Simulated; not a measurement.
A relaxation computed with an electronic-structure code, from input to last step.

```yaml
crystal:
  lattice:
    - [1.8483010142, 1.0671170881, 6.1364590164]
    - [-1.8483010142, 1.0671170881, 6.1364590164]
    - [0.0, -2.1342341762, 6.1364590164]
  atoms:
    - { symbol: Ni, position: [0.0, 0.0, 0.0], spin: 1.55 }
    - { symbol: Br, position: [0.2571175339, 0.2571175339, 0.2571175339], spin: 0.24 }
    - { symbol: Br, position: [0.7428824661, 0.7428824661, 0.7428824661], spin: 0.24 }
basis:
  ecutwfc: 420
kpoints:
  mp_grid: { grid: [9, 9, 9] }
hamiltonian:
  xc: pbe
  dispersion: d3bj
scf:
  occupations: { method: gaussian, width: 0.02 }
output:
  forces: true
  stress: true
  eigenvalues: true
  populations: true
magnetization:
  spin_polarized: true
relax:
  adjacent_minimum: "off"
  f_tol: 0.01
  max_steps: 60
  cell: { stress_tol: 0.1 }
```

```bash
dft run input.yaml --threads 1 --pin off --max-ram 1331MiB --backend cpu --events-out ev --progress --plain --runs-dir out
```

Method: DFT PBE+D3(BJ), scalar-relativistic, plane waves, PAW.

Of 5 frames 5 are shown, positions in Å and forces in eV/Å; the SCF threshold varies from step to step. Steps run on the plane waves of an earlier cell, with a Pulay correction in the pressure. The basis is chosen afresh for the last frame, the zero of the energies, and at times for earlier ones too; energy and pressure step there, also at an unchanged geometry.

```xyz
3
Lattice="1.8483 1.0671 6.1365 -1.8483 1.0671 6.1365 0.0000 -2.1342 6.1365" Properties=species:S:1:pos:R:3:forces:R:3 pbc="T T T" step=1 free_energy_over_end_meV_per_atom=4.77 pressure_GPa=-1.61
Ni    0.0000    0.0000    0.0000    0.0000    0.0000    0.0000
Br    0.0000    0.0000    4.7334    0.0000    0.0000    0.0985
Br    0.0000    0.0000   13.6760    0.0000    0.0000   -0.0985
3
Lattice="1.8144 1.0476 6.0776 -1.8144 1.0476 6.0776 0.0000 -2.0951 6.0776" Properties=species:S:1:pos:R:3:forces:R:3 pbc="T T T" step=2 free_energy_over_end_meV_per_atom=0.59 pressure_GPa=-0.26
Ni    0.0000    0.0000    0.0000    0.0000    0.0000    0.0000
Br    0.0000    0.0000    4.6511    0.0000    0.0000    0.1259
Br    0.0000    0.0000   13.5816    0.0000    0.0000   -0.1259
3
Lattice="1.8188 1.0501 6.0896 -1.8188 1.0501 6.0896 0.0000 -2.1001 6.0896" Properties=species:S:1:pos:R:3:forces:R:3 pbc="T T T" step=3 free_energy_over_end_meV_per_atom=-0.06 pressure_GPa=0.15
Ni    0.0000    0.0000    0.0000    0.0000    0.0000    0.0000
Br    0.0000    0.0000    4.6870    0.0000    0.0000   -0.0463
Br    0.0000    0.0000   13.5817    0.0000    0.0000    0.0463
3
Lattice="1.8197 1.0506 6.0721 -1.8197 1.0506 6.0721 0.0000 -2.1012 6.0721" Properties=species:S:1:pos:R:3:forces:R:3 pbc="T T T" step=4 free_energy_over_end_meV_per_atom=-0.19 pressure_GPa=-0.02
Ni    0.0000    0.0000    0.0000    0.0000    0.0000    0.0000
Br    0.0000    0.0000    4.6650    0.0000    0.0000    0.0016
Br    0.0000    0.0000   13.5513    0.0000    0.0000   -0.0016
3
Lattice="1.8197 1.0506 6.0721 -1.8197 1.0506 6.0721 0.0000 -2.1012 6.0721" Properties=species:S:1:pos:R:3:forces:R:3 pbc="T T T" step=5 free_energy_over_end_meV_per_atom=0.00 pressure_GPa=-0.02
Ni    0.0000    0.0000    0.0000    0.0000    0.0000    0.0000
Br    0.0000    0.0000    4.6650    0.0000    0.0000    0.0015
Br    0.0000    0.0000   13.5513    0.0000    0.0000   -0.0015
```

The cell holds one magnetic atom, so it can only be ferromagnetic; an antiferromagnetic order may lie lower.

The PBE+D3(BJ) cell relaxation behind this (3 atoms in its input) took 36 s (wall time) on one thread (processor not recorded). The program was a development build.
